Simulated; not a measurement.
**Deforming Zr₂Cu**

```
Zr Cu
1.0
    -1.61020    1.61020    5.59160
     1.61020   -1.61020    5.59160
     1.61020    1.61020   -5.59160
Zr Cu
2 1
Direct
  0.34000 0.34000 0.00000
  0.66000 0.66000 0.00000
  0.00000 0.00000 0.00000
```

Atoms are numbered in the order listed.

The geometry is COD entry 1524981, unchecked; take it as a test cell.

Spin polarisation is left out, and whether a magnetic state lies lower isn't shown here.

The calculation used an electronic-structure code, DFT, LDA, all-electron LAPW, scalar-relativistic.

Numerical set-up: a Γ-centred 14×14×14 k mesh, Fermi–Dirac smearing of 0.05 eV, basis error target 1 meV/atom, no spin polarisation.

The unchanged cell is at -6.02 GPa.

In a metal, stresses and small energies carry noise from the k mesh.

x, y and z are the Cartesian axes of the cell as listed; fractional coordinates follow a strain, and an engineering shear is twice the off-diagonal strain component.

(1) With this change (equal xy, yz and zx engineering shear strains of -2 %), what becomes of the energy and stress and forces?

With equal xy, yz and zx engineering shear strains of -1 %: energy change under 1 meV/atom; stress change (xx, yy, zz, yz, xz, xy) 0.01, 0.01, 0.02, 0.67, 0.67, 0.27 GPa, compression positive; change of the force on Zr2 (-0.041, -0.041, -0.001) eV/Å.

With equal xy, yz and zx engineering shear strains of +1 %: energy change under 1 meV/atom; stress change (xx, yy, zz, yz, xz, xy) 0.01, 0.01, 0.02, -0.64, -0.64, -0.25 GPa, compression positive; change of the force on Zr1 (-0.041, -0.041, 0.001) eV/Å.

(2) With this change (equal xy, yz and zx engineering shear strains of +2 %), what becomes of the energy and stress and forces?

## Answers

(1) Energy change +4 meV/atom; stress change (xx, yy, zz, yz, xz, xy) 0.05, 0.05, 0.09, 1.36, 1.36, 0.56 GPa, compression positive; change of the force on Zr2 (-0.082, -0.082, -0.003) eV/Å.

(2) Energy change +3 meV/atom; stress change (xx, yy, zz, yz, xz, xy) 0.04, 0.04, 0.09, -1.27, -1.27, -0.48 GPa, compression positive; change of the force on Zr1 (-0.082, -0.082, 0.004) eV/Å.

Timing: 5 timed runs behind this (inputs of 3 atoms) took 3.6 to 8.8 min of wall time each (median 8.5 min), on one thread of Arm Neoverse V1. Launch command: `dft run input.yaml --threads 1 --pin off --max-ram 4096MiB --backend cpu --events-out ev --progress --plain --runs-dir out`. The hosts were shared, so the times are rough. The program was a development build.
